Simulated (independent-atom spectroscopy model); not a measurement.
**TaAs₂: ion backscattering**

Material: TaAs₂, density 10.13 g/cm³ (from a DFT-relaxed cell). Calculated for a thin film: kinematic factor at the mean atomic weight, Rutherford cross section in the laboratory frame with L'Ecuyer screening, area = atoms × cross section. Energy loss, isotope splitting and nuclear resonances are left out, resolution is ideal, and atoms about as light as the ion give no peak.

Input settings:

```yaml
task: "rbs"
elements: ["Ta", "As"]
counts: [1, 2]
density: 10.13   # g/cm^3
ion: "Li"
ion_energy: 3.0   # MeV
scattering_angle: 165   # deg
```

Conditions: 3 MeV ⁷Li ions, scattering angle 165°.

| energy (keV) | assignment | relative intensity | kinematic factor | cross section (b/sr) |
| --- | --- | --- | --- | --- |
| 2074 | As | 40.7 | 0.6912 | 1.43 |
| 2576 | Ta | 100.0 | 0.8585 | 7.02 |

**Question.** How do the shares of the listed intensity compare with the atomic fractions?

**Answer.** Ta: 71.1 % of the intensity, 33.3 % of the atoms; As: 28.9 % of the intensity, 66.7 % of the atoms. The Rutherford cross section grows roughly as Z².
